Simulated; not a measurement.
# SrNbO3 under changes of volume

One of the cells (13.481 Å³/atom); the others are scaled copies at fixed shape and fractional positions:

```
CELL_PARAMETERS angstrom
4.06969 0.00000 0.00000
0.00000 4.06969 0.00000
0.00000 0.00000 4.06969
ATOMIC_POSITIONS crystal
Nb 0.00000 0.00000 0.00000
Sr 0.50000 0.50000 0.50000
O 0.50000 0.00000 0.00000
O 0.00000 0.00000 0.50000
O 0.00000 0.50000 0.00000
```

The cell comes from a database or a generator and needn't be the stable form of this composition.

```yaml
Program: an electronic-structure code
Functional: PBE
Potentials_or_basis: all-electron LAPW, scalar-relativistic
Cutoff: 378 eV (chosen from the basis error)
Basis_error_allowed: 0.001 eV/atom
k_mesh: 7 × 7 × 7
Occupations: fermi-dirac, width 0.05 eV
Spin: no spin polarisation
```

| volume (Å³/atom) | energy over the lowest point (meV/atom) | pressure (GPa) |
| --- | --- | --- |
| 12.672 | 22.83 | 10.8 |
| 12.942 | 8.40 | 6.4 |
| 13.211 | 1.04 | 2.4 |
| 13.481 | 0.00 | -1.1 |
| 13.750 | 4.64 | -4.3 |
| 14.020 | 14.37 | -7.2 |
| 14.290 | ? | ? |

Q: What does the run at 14.290 Å³/atom give?

A: Energy over the lowest point 28.65 meV/atom; pressure -9.7 GPa.

Worked out: A Birch-Murnaghan fit of order 3 (a polynomial in V^(-2/3)) to the other rows has its minimum at 13.39 Å³/atom with B0 = V·E''(V) = 173 GPa and B' = 4.4. It gives 28.70 meV/atom at 14.290 Å³/atom, against the run's 28.65, and -dE/dV = -9.8 GPa, against -9.7.

Energies are extrapolated to zero smearing.

Caveats: an odd number of electrons without spin polarisation forces a metal; a magnetic or distorted state may lie lower.

Time and hardware: 7 timed runs behind this (PBE single point; inputs of 5 atoms) took 9.4 to 10 s of wall time each (median 9.8 s), on 4 threads of Arm Neoverse V2. Launch command: `dft run input.yaml --threads 4 --pin off --max-ram 12288MiB --backend cpu --events-out ev --progress --plain --runs-dir out`. The hosts were shared with other jobs. The program was a development build.
